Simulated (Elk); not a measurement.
An Elk run on Pb with settings drawn from a wide range, so not all are converged; totals and levels move with the basis, and no second program has checked them. These are results of DFT, LDA (Perdew-Wang), all-electron APW+lo, Dirac cores, scalar-relativistic bands (Elk 11.2.3 with local patches), not measurements. Elk's input is in atomic units.

Command: `OMP_NUM_THREADS=1 elk` The run took 2.8 min on 1 thread of Arm Neoverse V2 (shared host), peak memory 0.18 GiB.

```
tasks
  0
  110
  115
  10
  21

xctype
  3

rgkmax
  6.5

gmaxvr
  18

lmaxapw
  12

lmaxo
  8

lmaxi
  2

nrmtscf
  2.5

nempty
  6

epspot
  1e-05

epsengy
  1e-05

maxscl
  100

swidth
  0.008

stype
  3

lradstp
  4

mixtype
  3

hmaxvr
  6

tforce
  .true.

lorbcnd
  .true.

sppath
  './'

avec
  5.74213467794 -3.30762535487 0.00000000000
  5.74213467794 3.30762535487 0.00000000000
  -3.99764501175 0.00000000000 11.51830566739

atoms
  1
  'Pb.in'
  2
  0.091491590000 0.091491590000 0.273707800000   0.000 0.000 0.000
  0.908508410000 0.908508410000 0.726292200000   0.000 0.000 0.000

ngridk
  11 11 6

wplot
  120 100 1
  -0.55 0.3

plot1d
  9 30
  0.0000000000 0.0000000000 0.0000000000
  -0.3429439219 0.3429439219 0.0000000000
  -0.6570560781 -0.3429439219 -0.0000000000
  -0.5000000000 -0.5000000000 -0.0000000000
  0.0000000000 0.0000000000 0.0000000000
  -0.5000000000 -0.5000000000 0.5000000000
  -0.6857609943 -0.3142390057 0.5000000000
  -0.3142390057 0.3142390057 0.5000000000
  0.0000000000 0.0000000000 0.5000000000
```

Muffin-tin radii in the species files: Pb 2.80 bohr.

The cell is the one relaxed in the Materials Project (mp-1057273), not relaxed further here; entries there can be hypothetical.

Spin–orbit coupling is left out, though it moves levels of the heavy atoms by tenths of an eV or more.

What does the run give?

It converged; total energy -41834.7724 Ha, charge error 0.0024 e; sphere charges Pb1 80.31, Pb2 80.31 e; gap none; Pb1 core levels 1s 87908.4, 2s 15707.5, 2p1/2 15087.0, 2p3/2 12899.4, 3s 3766.3, 3p1/2 3486.0, 3p3/2 2998.0, 3d3/2 2536.3, 3d5/2 2432.4, 4s 848.4, 4p1/2 727.2, 4p3/2 607.4, 4d3/2 409.7, 4d5/2 387.4, 4f5/2 131.1, 4f7/2 126.1, 5s 139.5, 5p1/2 98.0, 5p3/2 75.4 eV below the Fermi level; 17 SCF iterations.
